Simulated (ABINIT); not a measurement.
**SiC (Moissanite 3C): third-order response**

Which lines does SiC (Moissanite 3C) show in Raman and infrared spectra?

Method: DFT LDA, scalar-relativistic, plane waves, PseudoDojo norm-conserving pseudopotentials, in ABINIT 10.8.3.

**What experiment says.**

For SiC, 3C polytype (zincblende) (single crystals from silicon oxide and carbon black reaction at 2800 K, annealed in air), “On melting of silicon carbide under pressure” (2012, arxiv:1210.3244) quotes earlier work: lattice constant a (a of cubic 3C-SiC starting crystals) 4.357 Å [Starting-material characterisation; no method, uncertainty or temperature given].

“Infrared properties of SiC particles” (1999, arxiv:astro-ph/9903031) quotes from earlier work for SiC, 3C (beta, cubic zinc blende) (literature average; scatter up to 0.2): ε∞ (high-frequency dielectric constant) 6.49 [average of published experimental values; polytype label garbled in the row, 3C inferred …].

For SiC, zincblende 3C (polycrystalline, some 6H present) (un-implanted polycrystalline wafer, mainly 3C with some 6H), “The effects of helium, strontium, and silver triple ions implanted into SiC” (2023, pmc:10585298) gives, by Raman spectroscopy, 532 nm: Raman mode (TO, upper component of the split transverse peak) about 794.3 cm⁻¹ [polycrystalline mixed 3C/6H wafer; TO peak is split, unlike ideal 3C].

For SiC, 3C (zinc blende) (high-purity CVD 3C-SiC wafer, 292 K), “Optical properties of silicon carbide for astrophysical applications I. New laboratory infrared reflectance spectra and optical constants” (2008, arxiv:0803.1210) gives, by FTIR reflectance, classical dispersion analysis: infrared mode (TO at Gamma) about 797.5 cm⁻¹ [TO position from reflectance band and dispersion fit; imperfect surface polish].

## 1. Set-up

Symmetry: F-43m, No. 216, cubic system. The conventional cell has a = 4.358 Å, b = 4.358 Å, c = 4.358 Å, α = 90.00°, β = 90.00°, γ = 90.00°. Nearest to Si lie 4 C at 1.89 Å. C has 4 Si at 1.89 Å nearest. Farther neighbours are not listed.

## 2. A first look

A first run with smearing and empty bands tells whether the crystal has a gap, which decides between fixed occupations and smearing later on.

File probe.abi:

```
# ground state
tolvrs 1.0d-08
prtden 1
prtwf 1

# basis, mesh and filling
ecut 37.0
ngkpt 8 8 8
nshiftk 1
shiftk 0.0 0.0 0.0
istwfk *1
occopt 7
tsmear 0.005
nband 9
nstep 100
diemac 9.0
prtebands 0
prtgsr 0

# cell and atoms
acell 3*1.0 Angstrom
rprim 
    -2.179 0.0 2.179
    0.0 2.179 2.179
    -2.179 2.179 0.0
ntypat 2
znucl 14 6
natom 2
typat 1 2
xred 
    0.0 0.0 0.0
    0.25 0.25 0.25
pp_dirpath "./pseudo"
pseudos "Si.upf, C.upf"
```

Command:

```sh
$ OMP_NUM_THREADS=1 mpirun -n 4 abinit probe.abi > probe.log
```

Numbers of over 12 decimals in the logs are rounded to 6 here.

probe.abo, the main output file:

```text
[banners, grids, parts of the stress and lines that vanish by symmetry left out]
- input  file    -> probe.abi
- output file    -> probe.abo
- root for input  files -> probei
[...]
Symmetries : space group F-4 3 m (#216); Bravais cF (face-center cubic)
[...]
mpw =        1524          nfft =       32768          nkpt =          29
[...]
== DATASET  1 ==================================================================
[...]
cutoff_energies: {ecut:  37.0, pawecutdg:  -1.0, }
[...]
ETOT  1  -10.207307715887    -1.021E+01 1.036E-01 4.029E+02
 ETOT  2  -10.258673844799    -5.137E-02 1.656E-02 2.255E+02
 ETOT  3  -10.316323809035    -5.765E-02 1.503E-02 1.655E-01
 ETOT  4  -10.316375839742    -5.203E-05 5.701E-03 2.970E-03
 ETOT  5  -10.316376485474    -6.457E-07 1.512E-03 1.093E-04
 ETOT  6  -10.316376509426    -2.395E-08 3.890E-04 2.626E-06
 ETOT  7  -10.316376510104    -6.784E-10 2.015E-04 3.859E-08
 ETOT  8  -10.316376510114    -1.001E-11 5.048E-05 1.188E-11
 At SCF step    8       vres2   =  1.19E-11 < tolvrs=  1.00E-08 =>converged.
[...]
sigma(1 1)=  1.77005132E-04  sigma(3 2)=  0.00000000E+00
  sigma(2 2)=  1.77005132E-04  sigma(3 1)=  0.00000000E+00
  sigma(3 3)=  1.77005132E-04  sigma(2 1)=  0.00000000E+00
[...]
convergence: {deltae: -1.001E-11, res2:  1.188E-11, residm:  5.048E-05, diffor: null, }
etotal    :  -1.03163765E+01
[...]
sigma(1 1)=  1.77005132E-04  sigma(3 2)=  0.00000000E+00
  sigma(2 2)=  1.77005132E-04  sigma(3 1)=  0.00000000E+00
  sigma(3 3)=  1.77005132E-04  sigma(2 1)=  0.00000000E+00
[...]
- sigma(1 1)=  5.20767079E+00  sigma(3 2)=  0.00000000E+00
- sigma(2 2)=  5.20767079E+00  sigma(3 1)=  0.00000000E+00
- sigma(3 3)=  5.20767079E+00  sigma(2 1)=  0.00000000E+00
[...]
fcart     -0.0000000000E+00 -0.0000000000E+00 -0.0000000000E+00
           strten      1.7700513234E-04  1.7700513234E-04  1.7700513234E-04
================================================================================

[key lines of the parts left out:]
pressure_GPa:  -5.2077E+00
```

The job ended after 3.4 s (4 MPI ranks of Arm Neoverse V2, shared host; 13 s of CPU time).

Read from the output:

| Item | Value |
| --- | --- |
| volume per atom | 10.35 Å³ |
| pressure | -5.208 GPa |
| gap on the k-mesh | 1.327 eV |

A gap of 1.3 eV opens on this mesh, so the crystal is taken as an insulator; the printed pressure holds the stress of the finite basis too.

## 3. Relaxing the cell and atoms

The harmonic expansion needs vanishing forces, and a free crystal bears no stress, so cell and atoms are brought to rest. Stress is more sensitive to the basis than forces are: the last 3 Ha under the cutoff are smoothed with ecutsm, and the cutoff is raised above that of the later runs.

File relax.abi:

```
# relaxation
ionmov 2
optcell 2
dilatmx 1.08
ntime 40
tolmxf 1.0d-05
tolvrs 1.0d-14
prtwf 0
prtden 0
chksymtnons 0

# basis, mesh and filling
ecut 46.0
ecutsm 3.0
ngkpt 10 10 10
nshiftk 1
shiftk 0.0 0.0 0.0
istwfk *1
occopt 1
nband 4
nstep 100
diemac 9.0
prtebands 0
prtgsr 0

# cell and atoms
acell 3*1.0 Angstrom
rprim 
    -2.179 0.0 2.179
    0.0 2.179 2.179
    -2.179 2.179 0.0
ntypat 2
znucl 14 6
natom 2
typat 1 2
xred 
    0.0 0.0 0.0
    0.25 0.25 0.25
pp_dirpath "./pseudo"
pseudos "Si.upf, C.upf"
```

Command:

```sh
$ OMP_NUM_THREADS=1 mpirun -n 4 abinit relax.abi > relax.log
```

relax.abo, the main output file:

```text
[banners, grids, parts of the stress and lines that vanish by symmetry left out]
- input  file    -> relax.abi
- output file    -> relax.abo
- root for input  files -> relaxi
[...]
Symmetries : space group F-4 3 m (#216); Bravais cF (face-center cubic)
[...]
mpw =        2685          nfft =       64000          nkpt =          47
[...]
== DATASET  1 ==================================================================
[...]
cutoff_energies: {ecut:  46.0, pawecutdg:  -1.0, }
[...]
ETOT  1  -10.218671525063    -1.022E+01 3.076E-01 6.902E+02
 ETOT  2  -10.275499173870    -5.683E-02 2.070E-05 3.123E+02
 ETOT  3  -10.316439416108    -4.094E-02 6.639E-04 1.135E+00
 ETOT  4  -10.316572779793    -1.334E-04 1.438E-06 1.800E-02
 ETOT  5  -10.316574329337    -1.550E-06 2.459E-08 3.514E-04
[...]
At SCF step   11       vres2   =  1.80E-15 < tolvrs=  1.00E-14 =>converged.
[...]
sigma(1 1)=  1.65764182E-04  sigma(3 2)=  0.00000000E+00
  sigma(2 2)=  1.65764182E-04  sigma(3 1)=  0.00000000E+00
  sigma(3 3)=  1.65764182E-04  sigma(2 1)=  0.00000000E+00
[...]
convergence: {deltae: -1.421E-14, res2:  1.797E-15, residm:  2.042E-19, diffor: null, }
etotal    :  -1.03165744E+01
[...]
ETOT  1  -10.316380797206    -1.032E+01 3.343E-03 3.620E+00
[...]
At SCF step    9       vres2   =  8.51E-17 < tolvrs=  1.00E-14 =>converged.
[...]
sigma(1 1)=  5.62087963E-05  sigma(3 2)=  0.00000000E+00
  sigma(2 2)=  5.62087963E-05  sigma(3 1)=  0.00000000E+00
  sigma(3 3)=  5.62087963E-05  sigma(2 1)=  0.00000000E+00
[...]
convergence: {deltae:  8.704E-14, res2:  8.506E-17, residm:  7.063E-19, diffor: null, }
etotal    :  -1.03168058E+01
[...]
ETOT  1  -10.316727089690    -1.032E+01 4.032E-06 9.178E-01
[...]
At SCF step    9       vres2   =  3.84E-17 < tolvrs=  1.00E-14 =>converged.
[...]
sigma(1 1)= -1.41327198E-06  sigma(3 2)=  0.00000000E+00
  sigma(2 2)= -1.41327198E-06  sigma(3 1)=  0.00000000E+00
  sigma(3 3)= -1.41327198E-06  sigma(2 1)=  0.00000000E+00
[...]
convergence: {deltae: -5.329E-15, res2:  3.837E-17, residm:  1.524E-19, diffor: null, }
etotal    :  -1.03168343E+01
[...]
ETOT  1  -10.316834224724    -1.032E+01 3.156E-11 5.483E-04
[...]
ETOT  6  -10.316834288749    -5.187E-13 5.954E-17 1.681E-13
 ETOT  7  -10.316834288749     1.261E-13 5.304E-19 6.487E-15
 At SCF step    7       vres2   =  6.49E-15 < tolvrs=  1.00E-14 =>converged.
[...]
sigma(1 1)=  1.13452536E-08  sigma(3 2)=  0.00000000E+00
  sigma(2 2)=  1.13452536E-08  sigma(3 1)=  0.00000000E+00
  sigma(3 3)=  1.13452536E-08  sigma(2 1)=  0.00000000E+00
[...]
convergence: {deltae:  1.261E-13, res2:  6.487E-15, residm:  5.304E-19, diffor: null, }
etotal    :  -1.03168343E+01
[...]
At Broyd/MD step   4, gradients are converged :
[...]
sigma(1 1)=  1.13452536E-08  sigma(3 2)=  0.00000000E+00
  sigma(2 2)=  1.13452536E-08  sigma(3 1)=  0.00000000E+00
  sigma(3 3)=  1.13452536E-08  sigma(2 1)=  0.00000000E+00
[...]
- sigma(1 1)=  3.33788885E-04  sigma(3 2)=  0.00000000E+00
- sigma(2 2)=  3.33788885E-04  sigma(3 1)=  0.00000000E+00
- sigma(3 3)=  3.33788885E-04  sigma(2 1)=  0.00000000E+00
[...]
fcart     -0.0000000000E+00 -0.0000000000E+00 -0.0000000000E+00
           strten      1.1345253592E-08  1.1345253591E-08  1.1345253592E-08
================================================================================

[key lines of the parts left out:]
pressure_GPa:  -3.3379E-04
Total energy (etotal) [Ha]= -1.03168342887489E+01
```

Wall time 15 s (4 MPI ranks).

Step by step:

```csv
step,energy less that of the first step (eV),largest force (eV/Å),volume (Å³)
1,0.0000,0.0000,20.69
2,-0.0063,0.0000,20.38
3,-0.0071,0.0000,20.23
4,-0.0071,0.0000,20.24
```

```
conventional cell, symmetrised  before  after  change
                         a (Å)   4.358  4.326  -0.7 %
                         b (Å)   4.358  4.326  -0.7 %
                         c (Å)   4.358  4.326  -0.7 %
              volume (Å³/atom)   10.35  10.12  -2.2 %
```

The relaxed structure:

```xyz
2
Lattice="-2.1629 0.0000 2.1629 0.0000 2.1629 2.1629 -2.1629 2.1629 0.0000" Properties=species:S:1:pos:R:3 pbc="T T T"
Si    0.0000    0.0000    0.0000
C    -1.0814    1.0814    1.0814
```

Numbers from this step:

- volume per atom: 10.12 Å³
- pressure: -3.34e-4 GPa

The volume changes by -2.2 % in this run and stands -2.2 % from the first cell.

## 4. Self-consistent run for the response

First-order wavefunctions inherit every error of the ground state, hence the very tight tolvrs. The mesh is shifted off Γ, since shifted meshes converge sums over the zone faster.

File gs.abi:

```
# ground state
tolvrs 1.0d-16
prtden 1
prtwf 1

# basis, mesh and filling
ecut 37.0
ngkpt 8 8 8
nshiftk 4
shiftk 
    0.5 0.5 0.5
    0.5 0.0 0.0
    0.0 0.5 0.0
    0.0 0.0 0.5
istwfk *1
occopt 1
nband 4
nstep 100
diemac 9.0
prtebands 0
prtgsr 0

# cell and atoms
acell 3*1.0 Angstrom
rprim 
    -2.162860716 0.0 2.162860716
    0.0 2.162860716 2.162860716
    -2.162860716 2.162860716 0.0
ntypat 2
znucl 14 6
natom 2
typat 1 2
xred 
    0.0 0.0 0.0
    0.25 0.25 0.25
pp_dirpath "./pseudo"
pseudos "Si.upf, C.upf"
```

Command:

```sh
$ OMP_NUM_THREADS=1 mpirun -n 4 abinit gs.abi > gs.log
```

gs.abo, the main output file:

```text
[banners, grids, parts of the stress and lines that vanish by symmetry left out]
- input  file    -> gs.abi
- output file    -> gs.abo
- root for input  files -> gsi
[...]
Symmetries : space group F-4 3 m (#216); Bravais cF (face-center cubic)
[...]
mpw =        1481          nfft =       32768          nkpt =          60
[...]
== DATASET  1 ==================================================================
[...]
cutoff_energies: {ecut:  37.0, pawecutdg:  -1.0, }
[...]
ETOT  1  -10.219648278527    -1.022E+01 1.999E-01 3.461E+02
 ETOT  2  -10.281193942281    -6.155E-02 2.591E-04 1.401E+02
 ETOT  3  -10.316495713858    -3.530E-02 5.589E-04 8.240E-01
 ETOT  4  -10.316680951039    -1.852E-04 2.462E-06 2.937E-03
 ETOT  5  -10.316681401645    -4.506E-07 1.753E-08 2.302E-04
[...]
ETOT 10  -10.316681451627     1.794E-13 4.604E-17 1.615E-15
 ETOT 11  -10.316681451627    -1.847E-13 1.585E-19 3.081E-17
 At SCF step   11       vres2   =  3.08E-17 < tolvrs=  1.00E-16 =>converged.
[...]
sigma(1 1)=  1.17566914E-05  sigma(3 2)=  0.00000000E+00
  sigma(2 2)=  1.17566914E-05  sigma(3 1)=  0.00000000E+00
  sigma(3 3)=  1.17566914E-05  sigma(2 1)=  0.00000000E+00
[...]
convergence: {deltae: -1.847E-13, res2:  3.081E-17, residm:  1.585E-19, diffor: null, }
etotal    :  -1.03166815E+01
[...]
sigma(1 1)=  1.17566914E-05  sigma(3 2)=  0.00000000E+00
  sigma(2 2)=  1.17566914E-05  sigma(3 1)=  0.00000000E+00
  sigma(3 3)=  1.17566914E-05  sigma(2 1)=  0.00000000E+00
[...]
- sigma(1 1)=  3.45893804E-01  sigma(3 2)=  0.00000000E+00
- sigma(2 2)=  3.45893804E-01  sigma(3 1)=  0.00000000E+00
- sigma(3 3)=  3.45893804E-01  sigma(2 1)=  0.00000000E+00
[...]
fcart     -0.0000000000E+00 -0.0000000000E+00 -0.0000000000E+00
           strten      1.1756691423E-05  1.1756691423E-05  1.1756691423E-05
================================================================================

[key lines of the parts left out:]
pressure_GPa:  -3.4589E-01
```

It took 3.5 s on 4 MPI ranks; 14 s of CPU time.

Read from the output:

```yaml
pressure: -0.3459 GPa
```

The cell stands at -0.35 GPa: the relaxation ran with a smoothed and higher cutoff and on another k mesh.

## 5. Empty bands

Empty bands on the ground state's density check that the gap assumed so far is there in this cell.

File gap.abi:

```
# empty bands on the ground state's density
iscf -2
getden_filepath "gso_DEN"
tolwfr 1.0d-12
nbdbuf 2
prtwf 0

# basis, mesh and filling
ecut 37.0
ngkpt 12 12 12
nshiftk 1
shiftk 0.0 0.0 0.0
istwfk *1
occopt 1
nband 8
nstep 100
diemac 9.0
prtebands 0
prtgsr 0

# cell and atoms
acell 3*1.0 Angstrom
rprim 
    -2.162860716 0.0 2.162860716
    0.0 2.162860716 2.162860716
    -2.162860716 2.162860716 0.0
ntypat 2
znucl 14 6
natom 2
typat 1 2
xred 
    0.0 0.0 0.0
    0.25 0.25 0.25
pp_dirpath "./pseudo"
pseudos "Si.upf, C.upf"
```

Command:

```sh
$ OMP_NUM_THREADS=1 mpirun -n 4 abinit gap.abi > gap.log
```

gap.abo, the main output file:

```text
[banners, grids, parts of the stress and lines that vanish by symmetry left out]
- input  file    -> gap.abi
- output file    -> gap.abo
- root for input  files -> gapi
[...]
Symmetries : space group F-4 3 m (#216); Bravais cF (face-center cubic)
[...]
mpw =        1484          nfft =       32768          nkpt =          72
[...]
== DATASET  1 ==================================================================
[...]
cutoff_energies: {ecut:  37.0, pawecutdg:  -1.0, }
[...]
-outvars: echo values of variables after computation
            acell      1.8897261259E+00  1.8897261259E+00  1.8897261259E+00 Bohr
================================================================================
```

It took 3.8 s on 4 MPI ranks.

This step gave:

```yaml
gap_on_the_k_mesh: 1.311 eV
```

In this cell the gap on the mesh is 1.3 eV, indirect (smallest direct 4.6 eV), so fixed occupations hold.

(Continued in part 2 of 2.)

[Host names and launcher messages were left out of these logs when they were recorded.]

[Logs are printed without paths, hosts, clocks, repeated set-up lines and the standing remarks that a program may print on its own settings, such as how far it seeks lower states.]

[Hosts, paths, dates, database ids (printed as entryN), source tags and the programs' standing remarks are cut or masked in the printed files.]
